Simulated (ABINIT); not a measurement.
# PbF2 (Fluorocronite) (Fm-3m) in ABINIT: notebook

One crystal, PbF2 (Fluorocronite), is run at these levels: PBE, LDA; tasks: single point, relaxation of cell and atoms.

Everything below comes from runs of ABINIT 10.8.3 (patched build). Logs are shortened: lines on timing, memory, paths and dates and some standing lists are left out, and cuts for length are marked. The log counts tension as positive stress, the text compression.

**1. Starting point**

It takes space group Fm-3m (No. 225, cubic). The conventional cell has a = 5.927 Å, b = 5.927 Å, c = 5.927 Å, α = 90.00°, β = 90.00°, γ = 90.00°. Pb (site symmetry m-3m) has 8 F at 2.57 Å as nearest neighbours. F (site symmetry -43m) has 4 Pb at 2.57 Å as nearest neighbours.

**2. Single point, PBE**

File run.abi:

```
# Pseudopotentials
pp_dirpath "./"
pseudos "Pb.upf, F.upf"

# Structure
acell 3*1.0
rprim
     0.0000000000     5.6005057265     5.6005057265
     5.6005057265     0.0000000000     5.6005057265
     5.6005057265     5.6005057265     0.0000000000
ntypat 2
znucl 82 9
natom 3
typat 1 2 2
xred
     0.0000000000     0.0000000000     0.0000000000
     0.7500000000     0.7500000000     0.7500000000
     0.2500000000     0.2500000000     0.2500000000

# Plane-wave basis
ecut 35.0

# k points
kptopt 1
ngkpt 6 6 6
nshiftk 1
shiftk 0.0 0.0 0.0

# Exchange and correlation
ixc 11

# Bands and occupations
nband 18
occopt 3
tsmear 0.00183747

# SCF cycle
nstep 100
tolvrs 1.0e-10

# Output
iomode 3
prtwf 0
prtden 0
prteig 0
prtebands 0
enunit 2
```

Potentials or basis: PseudoDojo NC SR PBE v0.4.1 standard.

On the command line:

```console
$ abinit run.abi > log 2>&1
```

run.abo:

```text
.Version 10.8.3 of ABINIT
 Symmetries : space group Fm -3 m (#225); Bravais cF (face-center cubic)
================================================================================
 Values of the parameters that define the memory need of the present run
     intxc =       0    ionmov =       0      iscf =       7    lmnmax =       6
     lnmax =       6     mgfft =      45  mpssoang =       3    mqgrid =    3001
     natom =       3  nloc_mem =       1    nspden =       1   nspinor =       1
    nsppol =       1      nsym =      48    n1xccc =    2501    ntypat =       2
    occopt =       3   xclevel =       2
       mpw =        3497          nfft =       91125          nkpt =          16
================================================================================
================================================================================

--------------------------------------------------------------------------------
------------- Echo of variables that govern the present computation ------------
--------------------------------------------------------------------------------
 -outvars: echo values of preprocessed input variables --------
            acell      1.0000000000E+00  1.0000000000E+00  1.0000000000E+00 Bohr
              amu      2.07200000E+02  1.89984032E+01
             ecut      3.50000000E+01 Hartree
           enunit           2
              ixc          11
         kptrlatt        6    0    0      0    6    0      0    0    6
          kptrlen      4.75218669E+01
            natom           3
            nband          18
            ngfft          45      45      45
             nkpt          16
            nstep         100
             nsym          48
           ntypat           2
           occopt           3
           prtden           0
        prtebands           0
           prteig           0
            prtwf           0
            rprim      0.0000000000E+00  5.6005057265E+00  5.6005057265E+00
                       5.6005057265E+00  0.0000000000E+00  5.6005057265E+00
                       5.6005057265E+00  5.6005057265E+00  0.0000000000E+00
          spgroup         225
           tolvrs      1.00000000E-10
           tsmear      1.83747000E-03 Hartree
            typat      1  2  2
           xangst      0.0000000000E+00  0.0000000000E+00  0.0000000000E+00
                       4.4454899970E+00  4.4454899970E+00  4.4454899970E+00
                       1.4818299990E+00  1.4818299990E+00  1.4818299990E+00
            xcart      0.0000000000E+00  0.0000000000E+00  0.0000000000E+00
                       8.4007585897E+00  8.4007585897E+00  8.4007585897E+00
                       2.8002528632E+00  2.8002528632E+00  2.8002528632E+00
             xred      0.0000000000E+00  0.0000000000E+00  0.0000000000E+00
                       7.5000000000E-01  7.5000000000E-01  7.5000000000E-01
                       2.5000000000E-01  2.5000000000E-01  2.5000000000E-01
            znucl       82.00000    9.00000

================================================================================

[... 121 lines left out ...]

 cartesian forces (hartree/bohr) at end:
    1     -0.00000000000000    -0.00000000000000     0.00000000000000
    2      0.00000000000000     0.00000000000000    -0.00000000000000
    3     -0.00000000000000    -0.00000000000000     0.00000000000000
 frms,max,avg= 3.3838952E-29 6.4104811E-29   0.000E+00  0.000E+00  0.000E+00 h/b

 cartesian forces (eV/Angstrom) at end:
    1     -0.00000000000000    -0.00000000000000     0.00000000000000
    2      0.00000000000000     0.00000000000000    -0.00000000000000
    3     -0.00000000000000    -0.00000000000000     0.00000000000000
 frms,max,avg= 1.7400689E-27 3.2964019E-27   0.000E+00  0.000E+00  0.000E+00 e/A
 length scales=  1.000000000000  1.000000000000  1.000000000000 bohr
              =  0.529177210544  0.529177210544  0.529177210544 angstroms
 Fermi (or HOMO) energy (hartree) =   0.15467   Average Vxc (hartree)=  -0.35308
 Eigenvalues (hartree) for nkpt=  16  k points:
 kpt#   1, nband= 18, wtk=  0.00463, kpt=  0.0000  0.0000  0.0000 (reduced coord)
  -0.73379   -0.71096   -0.48897   -0.48897   -0.48897   -0.48693   -0.48693   -0.13087
  -0.05128   -0.05128   -0.05128   -0.03311   -0.03311   -0.03311    0.28879    0.28879
   0.28879    0.43130
      occupation numbers for kpt#   1
   2.00000    2.00000    2.00000    2.00000    2.00000    2.00000    2.00000    2.00000
   2.00000    2.00000    2.00000    2.00000    2.00000    2.00000    0.00000    0.00000
   0.00000    0.00000
 prteigrs : prtvol=0 or 1, do not print more k-points.

 Fermi (or HOMO) energy (eV) =   4.20874   Average Vxc (eV)=  -9.60781
 Eigenvalues (   eV  ) for nkpt=  16  k points:
 kpt#   1, nband= 18, wtk=  0.00463, kpt=  0.0000  0.0000  0.0000 (reduced coord)
 -19.96750  -19.34626  -13.30549  -13.30549  -13.30549  -13.24997  -13.24997   -3.56126
  -1.39546   -1.39546   -1.39546   -0.90096   -0.90096   -0.90096    7.85839    7.85839
   7.85839   11.73619
 prteigrs : prtvol=0 or 1, do not print more k-points.

--- !EnergyTerms
iteration_state     : {dtset: 1, }
comment             : Components of total free energy in Hartree
kinetic             :  6.69699329225647E+01
hartree             :  2.92760896860217E+01
xc                  : -3.10889805267824E+01
Ewald energy        : -7.89706438645623E+01
psp_core            :  4.32516022827736E+00
local_psp           : -9.06497878934946E+01
non_local_psp       : -1.96438481997389E+01
internal            : -1.19782077647714E+02
'-kT*entropy'       : -5.54068138747993E-15
total_energy        : -1.19782077647714E+02
total_energy_eV     : -3.25943638021805E+03
band_energy         : -8.55058174430350E+00
...

 Cartesian components of stress tensor (hartree/bohr^3)
  sigma(1 1)= -4.12028589E-05  sigma(3 2)=  0.00000000E+00
  sigma(2 2)= -4.12028589E-05  sigma(3 1)=  0.00000000E+00
  sigma(3 3)= -4.12028589E-05  sigma(2 1)=  0.00000000E+00

-Cartesian components of stress tensor (GPa)         [Pressure=  1.2122E+00 GPa]
- sigma(1 1)= -1.21222996E+00  sigma(3 2)=  0.00000000E+00
- sigma(2 2)= -1.21222996E+00  sigma(3 1)=  0.00000000E+00
- sigma(3 3)= -1.21222996E+00  sigma(2 1)=  0.00000000E+00

== END DATASET(S) ==============================================================
================================================================================

 -outvars: echo values of variables after computation  --------
            acell      1.0000000000E+00  1.0000000000E+00  1.0000000000E+00 Bohr
           etotal     -1.1978207765E+02
            fcart     -1.2019652129E-29 -4.0065507097E-30  2.0032753548E-29
                       4.8078608516E-29  8.0131014193E-30 -6.4104811355E-29
                      -3.6058956387E-29 -4.0065507097E-30  4.4072057806E-29
            rprim      0.0000000000E+00  5.6005057265E+00  5.6005057265E+00
                       5.6005057265E+00  0.0000000000E+00  5.6005057265E+00
                       5.6005057265E+00  5.6005057265E+00  0.0000000000E+00
           strten     -4.1202858899E-05 -4.1202858899E-05 -4.1202858899E-05
                       0.0000000000E+00  0.0000000000E+00  0.0000000000E+00
           xangst      0.0000000000E+00  0.0000000000E+00  0.0000000000E+00
                       4.4454899970E+00  4.4454899970E+00  4.4454899970E+00
                       1.4818299990E+00  1.4818299990E+00  1.4818299990E+00
             xred      0.0000000000E+00  0.0000000000E+00  0.0000000000E+00
                       7.5000000000E-01  7.5000000000E-01  7.5000000000E-01
                       2.5000000000E-01  2.5000000000E-01  2.5000000000E-01
 Calculation completed.
```

Wall time 39 s (1 thread of Arm Neoverse V1, shared host); peak memory 0.09 GiB.

Results:

```
Free energy                                           : -3259.4364 eV
Band gap on the k mesh                                : 4.45 eV, indirect (least direct gap 4.58 eV)
Valence electrons inside the program's atomic spheres : Pb 10.05; F 7.00
```

Levels at points of the mesh, in eV from the valence-band top:
```csv
k point,band 11,band 12,band 13,band 14,band 15,band 16,band 17,band 18
"(0.00, 0.00, 0.00)",-2.45,-1.95,-1.95,-1.95,6.81,6.81,6.81,10.69
"(0.50, 0.00, 0.00)",-2.65,-2.12,-2.12,-0.01,5.06,7.69,7.69,13.33
"(0.50, 0.50, 0.00)",-1.53,-1.53,-1.53,-0.12,4.45,7.92,7.92,9.01
```

Caveat: the cutoff is too short for stress, so the log's stress isn't used; spin-orbit coupling is left out, which as a rule narrows the gap of such compounds by several tenths of an eV. A k mesh can miss the band edges.

**3. Relaxation of cell and atoms, LDA**

File run.abi:

```
# Pseudopotentials
pp_dirpath "./"
pseudos "Pb.upf, F.upf"

# Structure
acell 4.1912481663 4.1912481663 4.1912481663 Angstrom
rprim
     0.0000000000     0.7071067812     0.7071067812
     0.7071067812     0.0000000000     0.7071067812
     0.7071067812     0.7071067812     0.0000000000
ntypat 2
znucl 82 9
natom 3
typat 1 2 2
chkprim 0
chksymtnons 0
tolsym 1.0e-6
xred
            0.0            0.0            0.0
            3/4            3/4            3/4
            1/4            1/4            1/4

# Plane-wave basis
ecut 42.0
ecutsm 0.5

# k points
kptopt 1
ngkpt 6 6 6
nshiftk 1
shiftk 0.0 0.0 0.0

# Exchange and correlation
ixc 7

# Bands and occupations
nband 18
occopt 3
tsmear 0.05 eV

# SCF cycle
nstep 80
tolvrs 1.0e-12

# Output
iomode 3
prteig 0
prtebands 0
prtwf 0
prtden 0

# Relaxation
ionmov 2
optcell 2
ntime 50
tolmxf 2.0e-5
dilatmx 1.08
```

Potentials or basis: PseudoDojo NC SR LDA v0.4.1 standard.

On the command line:

```console
$ mpirun --bind-to none -np 4 abinit run.abi > log 2>&1
```

Wall time 72 s (4 MPI ranks of Arm Neoverse V2, shared host); peak memory 0.36 GiB.

It converged, with:

| Quantity | Value |
| --- | --- |
| Free energy | -3251.7753 eV |
| Relaxed volume | 16.36 Å³/atom |
| Relaxed cell | a = 4.110 Å, b = 4.110 Å, c = 4.110 Å, α = 60.00°, β = 60.00°, γ = 60.00° |
| Space group after relaxing (to 0.05 Å) | Fm-3m (No. 225) |
| Energy gained by relaxing | 14.8 meV/atom |
| Ionic steps | 5 |
| Pressure after relaxing | 0.0 GPa |
| Band gap on the k mesh | 4.28 eV, indirect (least direct gap 4.42 eV) |

The path:
| step | energy change (eV) | largest force (eV/Å) | pressure (GPa) | volume (Å³) |
| --- | --- | --- | --- | --- |
| 1 | 0.0000 | 0.0000 | -4.51 | 52.06 |
| 2 | -0.0181 | 0.0000 | -3.57 | 51.35 |
| 3 | -0.0442 | 0.0000 | 0.40 | 48.85 |
| 4 | -0.0445 | 0.0000 | -0.03 | 49.09 |
| 5 | -0.0445 | 0.0000 | 0.00 | 49.08 |

Final structure:
```
Pb F
1.0
     0.00000    2.90588    2.90588
     2.90588    0.00000    2.90588
     2.90588    2.90588    0.00000
Pb F
1 2
Direct
  0.00000 0.00000 0.00000
  0.75000 0.75000 0.75000
  0.25000 0.25000 0.25000
```

Caveat: spin-orbit coupling is left out, which as a rule narrows the gap of such compounds by several tenths of an eV. LDA usually gives volumes a few per cent too small.

**4. Single point, LDA (cell relaxed)**

File run.abi:

```
# Pseudopotentials
pp_dirpath "./"
pseudos "Pb.upf, F.upf"

# Structure
acell 3*1.0
rprim
     0.0000000000     5.4913163306     5.4913163306
     5.4913163306     0.0000000000     5.4913163306
     5.4913163306     5.4913163306     0.0000000000
ntypat 2
znucl 82 9
natom 3
typat 1 2 2
xred
     0.0000000000     0.0000000000     0.0000000000
     0.7500000000     0.7500000000     0.7500000000
     0.2500000000     0.2500000000     0.2500000000
chkprim 0
chksymtnons 0
tolsym 1.0e-6

# Plane-wave basis
ecut 42.0

# k points
kptopt 1
ngkpt 6 6 6
nshiftk 1
shiftk 0.0 0.0 0.0

# Exchange and correlation
ixc 7

# Bands and occupations
nband 18
occopt 3
tsmear 0.00183747

# SCF cycle
nstep 100
tolvrs 1.0e-10

# Output
iomode 3
prtwf 0
prteig 0
prtebands 0
prtden 1
prtvha 1
prtvclmb 1
prtpot 1
prtelf 1
```

On the command line:

```console
$ mpirun --bind-to none -np 4 abinit run.abi > log 2>&1
```

Wall time 13 s (4 MPI ranks of Arm Neoverse V2, shared host); peak memory 0.28 GiB.

Results (log left out):

```
Free energy                                           : -3251.7753 eV
Pressure                                              : 0.0 GPa
Band gap on the k mesh                                : 4.28 eV, indirect (least direct gap 4.42 eV)
Valence electrons inside the program's atomic spheres : Pb 10.02; F 6.98
```

Levels at points of the mesh, in eV from the valence-band top:
```
           k point  band 10  band 11  band 12  band 13  band 14  band 15  band 16  band 17  band 18
(0.00, 0.00, 0.00)    -2.82    -2.82    -2.31    -2.31    -2.31     6.68     6.68     6.68    10.45
(0.50, 0.00, 0.00)    -3.10    -3.10    -2.48    -2.48    -0.03     4.87     7.73     7.73    13.06
(0.50, 0.50, 0.00)    -4.07    -1.84    -1.83    -1.83    -0.14     4.28     8.00     8.00     8.49
```

Caveat: spin-orbit coupling is left out, which as a rule narrows the gap of such compounds by several tenths of an eV.

**5. Single point, PBE**

File run.abi:

```
pp_dirpath "./"
pseudos "Pb.GGA_PBE-JTH.xml, F.GGA_PBE-JTH.xml"

acell 7.9203111546 7.9203111546 7.9203111546
rprim
     0.0000000000     0.7071067812     0.7071067812
     0.7071067812     0.0000000000     0.7071067812
     0.7071067812     0.7071067812     0.0000000000
ntypat 2
znucl 82 9
natom 3
typat 1 2 2
xred
     0.0000000000     0.0000000000     0.0000000000
     0.7500000000     0.7500000000     0.7500000000
     0.2500000000     0.2500000000     0.2500000000

ecut 19.0
pawecutdg 38.0
pawxcdev 0

kptopt 1
ngkpt 6 6 6
nshiftk 1
shiftk 0.0 0.0 0.0

ixc 11

nband 18
occopt 3
tsmear 0.05 eV

nstep 100
tolvrs 1.0e-9

iomode 3
prtwf 0
prtden 0
prteig 0
prtebands 0
enunit 1
prtvol 2
```

Potentials or basis: JTH PAW PBE v2.0.

On the command line:

```console
$ mpirun --bind-to none -np 4 abinit run.abi > log 2>&1
```

Wall time 11 s (4 MPI ranks of Arm Neoverse V2, shared host); peak memory 0.36 GiB.

Results (log left out):

```yaml
Free_energy: -2995.3526 eV
Band_gap_on_the_k_mesh: 4.44 eV, indirect (least direct gap 4.56 eV)
Valence_electrons_inside_the_program's_atomic_spheres: Pb 11.24; F 5.65
```

Levels at points of the mesh, in eV from the valence-band top:
```tsv
k point	band 10	band 11	band 12	band 13	band 14	band 15	band 16	band 17	band 18
(0.00, 0.00, 0.00)	-2.44	-2.44	-1.95	-1.95	-1.95	6.80	6.80	6.80	10.67
(0.50, 0.00, 0.00)	-2.65	-2.65	-2.11	-2.11	-0.01	5.05	7.69	7.69	13.25
(0.50, 0.50, 0.00)	-3.53	-1.53	-1.53	-1.53	-0.12	4.44	7.92	7.92	9.01
```

Caveat: the cutoff is too short for stress, so the log's stress isn't used; spin-orbit coupling is left out, which as a rule narrows the gap of such compounds by several tenths of an eV. A k mesh can miss the band edges.

**6. Single point, LDA**

File run.abi:

```
# Pseudopotentials
pp_dirpath "./"
pseudos "Pb.upf, F.upf"

# Structure
acell 3*1.0
rprim
     0.0000000000     5.6005057265     5.6005057265
     5.6005057265     0.0000000000     5.6005057265
     5.6005057265     5.6005057265     0.0000000000
ntypat 2
znucl 82 9
natom 3
typat 1 2 2
xred
     0.0000000000     0.0000000000     0.0000000000
     0.7500000000     0.7500000000     0.7500000000
     0.2500000000     0.2500000000     0.2500000000

# Plane-wave basis
ecut 35.0

# k points
kptopt 1
ngkpt 6 6 6
nshiftk 1
shiftk 0.0 0.0 0.0

# Exchange and correlation
ixc 7

# Bands and occupations
nband 18
occopt 3
tsmear 0.00183747

# SCF cycle
nstep 100
tolvrs 1.0e-10

# Output
iomode 3
prtwf 0
prteig 0
prtebands 0
prtden 1
prtvha 1
prtvclmb 1
prtpot 1
prtelf 1
```

Potentials or basis: PseudoDojo NC SR LDA v0.4.1 standard.

On the command line:

```console
$ mpirun --bind-to none -np 4 abinit run.abi > log 2>&1
```

Wall time 7.7 s (4 MPI ranks of Intel Xeon 6975P-C (Granite Rapids), shared host); peak memory 0.28 GiB.

The run converged. Its results:

| Quantity | Value |
| --- | --- |
| Free energy | -3251.6919 eV |
| Band gap on the k mesh | 4.29 eV, indirect (least direct gap 4.43 eV) |
| Valence electrons inside the program's atomic spheres | Pb 10.04; F 6.97 |

Levels at points of the mesh, in eV from the valence-band top:
```
           k point  band 10  band 11  band 12  band 13  band 14  band 15  band 16  band 17  band 18
(0.00, 0.00, 0.00)    -2.44    -2.44    -1.94    -1.94    -1.94     6.63     6.63     6.63    10.31
(0.50, 0.00, 0.00)    -2.66    -2.66    -2.11    -2.11     0.00     4.89     7.55     7.55    12.96
(0.50, 0.50, 0.00)    -3.56    -1.51    -1.51    -1.50    -0.14     4.29     7.78     7.78     8.63
```

Caveat: the cutoff is too short for stress, so the log's stress isn't used; spin-orbit coupling is left out, which as a rule narrows the gap of such compounds by several tenths of an eV. A k mesh can miss the band edges.

**7. Overview**

| task | level | potentials or basis | cell | cutoff (eV) | cell freedom (optcell) | optimiser (ionmov) | cutoff smearing ecutsm (Ha) | force stop (Ha/bohr) | fine-grid cutoff | gap on the mesh (eV) | pressure (GPa) |
| --- | --- | --- | --- | --- | --- | --- | --- | --- | --- | --- | --- |
| single point | PBE | PseudoDojo NC SR PBE v0.4.1 standard | as given | 952 | - | - | - | - | - | 4.45 | - |
| relaxation of cell and atoms | LDA | PseudoDojo NC SR LDA v0.4.1 standard | relaxed | 1143 | 2 | 2 | 0.5 | 2e-05 | - | 4.28 | 0.0 |
| single point | LDA | PseudoDojo NC SR LDA v0.4.1 standard | cell relaxed | 1143 | - | - | - | - | - | 4.28 | 0.0 |
| single point | PBE | JTH PAW PBE v2.0 | as given | 517 | - | - | - | - | 1034.03 eV | 4.44 | - |
| single point | LDA | PseudoDojo NC SR LDA v0.4.1 standard | as given | 952 | - | - | - | - | - | 4.29 | - |

Alike in all rows: no spin polarisation; k mesh 6 × 6 × 6; smearing fermi-dirac 0.05 eV.

Caveats: spin-orbit coupling is left out, which as a rule narrows the gap of such compounds by several tenths of an eV.

Absolute energies hang on the potentials; compare differences alone.
